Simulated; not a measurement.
# How much do the gradients of Yb₄Cl₆O depend on the method?

Cell: a structure deposited in the COD whose atoms were relaxed with PBE, the cell held.

Space group P6_3mc (No. 186); a = 9.1460, c = 6.8940 Å, γ = 120.00°.

```csv
site,Wyckoff,site symmetry,x,y,z
Yb1,2b,3m.,0.3333,0.6667,0.4338
Yb3,6c,.m.,0.1981,0.8019,0.0006
Cl9,6c,.m.,0.4634,0.5366,0.7131
Cl15,6c,.m.,0.1391,0.8609,0.3858
O,2b,3m.,0.3333,0.6667,0.1091
```

One atom of each set is listed.

First run. Computed with an electronic-structure code: DFT, PBE, plane waves and PAW, scalar-relativistic, 420 eV cutoff, Γ-centred 3×3×3 k-points, Fermi–Dirac smearing 0.02 eV.

```
site  V_zz (10²¹ V/m²)     η
 Yb1             -30.1  0.00
 Yb3             -21.5  0.29
 Cl9              2.55  0.01
Cl15             -2.22  0.03
   O              0.16  0.00
```

Second run. The same atoms and settings, except that the functional is r2SCAN and the cutoff is 500 eV.

Task: Given the first result, estimate the second.

Result: 

```tsv
site	V_zz	η	change of V_zz
Yb1	-31.1	0.00	-0.94
Yb3	-22.2	0.30	-0.78
Cl9	2.45	0.00	-0.10
Cl15	-1.89	0.10	+0.33
O	0.19	0.00	+0.03
```

The largest change of V_zz is on Yb1, from -30.1 to -31.1. In per cent, |V_zz| changes by +3 to +4 on Yb, -15 to -4 on Cl (all sites that start above 0.5).

Without spin–orbit coupling the gradients at and beside Yb can be off by some per cent, at some sites by more.
For the first run: With a gap of 0.5 eV on this mesh, small gradients can still move by 0.1 × 10²¹ V/m² or more as the k-mesh gets denser.
For the second run: With a gap of 0.8 eV on this mesh, small gradients can still move by 0.1 × 10²¹ V/m² or more as the k-mesh gets denser.

Of two timed runs behind this (inputs of 22 atoms), the shorter needed 1.7 min of wall time and the longer 2.6 min, on one thread of Intel Xeon 6975P-C (Granite Rapids). Launch command: `dft run input.yaml --threads 1 --pin off --max-ram 3072MiB --backend cpu --events-out ev --progress --plain --runs-dir out`. The hosts were shared, and the program was a development build.
